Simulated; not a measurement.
Runs of the program on BP. Symmetry: F-43m, No. 216, cubic system. Conventional cell: a = 4.538 Å, b = 4.538 Å, c = 4.538 Å, α = 90.00°, β = 90.00°, γ = 90.00°. Around P (site symmetry -43m) lie 4 B at 1.97 Å. B (site symmetry -43m) has 4 P at 1.97 Å as nearest neighbours.

```csv
task,level,cell,cutoff (eV),gap on the mesh (eV),pressure (GPa)
relaxation of cell and atoms,LDA,relaxed to 30 GPa,-,(a),30.0
relaxation of cell and atoms,LDA,relaxed,-,1.15,0.0
relaxation of cell and atoms,LDA,relaxed to 10 GPa,-,(b),10.0
band structure,r2SCAN,as given,281,(c),-0.2
relaxation of cell and atoms,LDA,relaxed to 2 GPa,-,1.14,2.0
relaxation of cell and atoms,LDA,relaxed to 5 GPa,-,1.12,5.0
relaxation of cell and atoms,LDA,relaxed to 20 GPa,-,1.04,20.0
```

Alike in all rows: potentials or basis all-electron LAPW, scalar-relativistic; no spin polarisation; k mesh 10 × 10 × 10; smearing fermi-dirac 0.05 eV; basis error allowed 0.001 eV/atom.

Question: Fill in the values left out.

Answer: (a) 0.99; (b) 1.09; (c) 1.42.

A k mesh can miss the band edges.

Wall-clock times with 2 atoms in the input: r2SCAN band structure, 16 s on one thread of Arm Neoverse N1; LDA cell relaxation (6 runs), 16 to 17 s each on one thread of Arm Neoverse V1. This isn't a like-for-like benchmark. The hosts were shared, so the times are rough. The program was a development build.
